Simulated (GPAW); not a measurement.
SnAs, 2 atoms in the cell. Symmetry: Fm-3m, No. 225, cubic system. The conventional cell has a = 5.681 Å, b = 5.681 Å, c = 5.681 Å, α = 90.00°, β = 90.00°, γ = 90.00°. Sn (site symmetry m-3m) is surrounded by 6 As at 2.84 Å. As (site symmetry m-3m) is surrounded by 6 Sn at 2.84 Å. 

```yaml
Program: GPAW 26.7.0
Task: equation of state
Functional: BLYP
Dispersion: D3
Potentials_or_basis: PAW data sets generated in the run's folder for this functional
Cutoff: 600 eV
Basis: pw
k_mesh: 7 × 7 × 7
Occupations: fermi-dirac, width 0.05 eV
Spin: no spin polarisation
Eigensolver: davidson
Maxiter: 150
Eos_scales: "[0.94, 0.96, 0.98, 1.0, 1.02, 1.04, 1.06]"
```

Potentials or basis: PAW data sets generated in the run's folder for this functional, pw.

Command:

```console
$ gpaw-setup -f BLYP As Sn
$ OMP_NUM_THREADS=1 python run.py
```

Hardware: 1 thread of Arm Neoverse V2, with other jobs on the host.

Task: Estimate the wall time of this run.

Result: Run time: 58 s on 1 thread of Arm Neoverse V2 (shared host), peak memory 0.25 GiB. Counts: scf iterations 63, plane waves 1459, bands 18, k points 20.
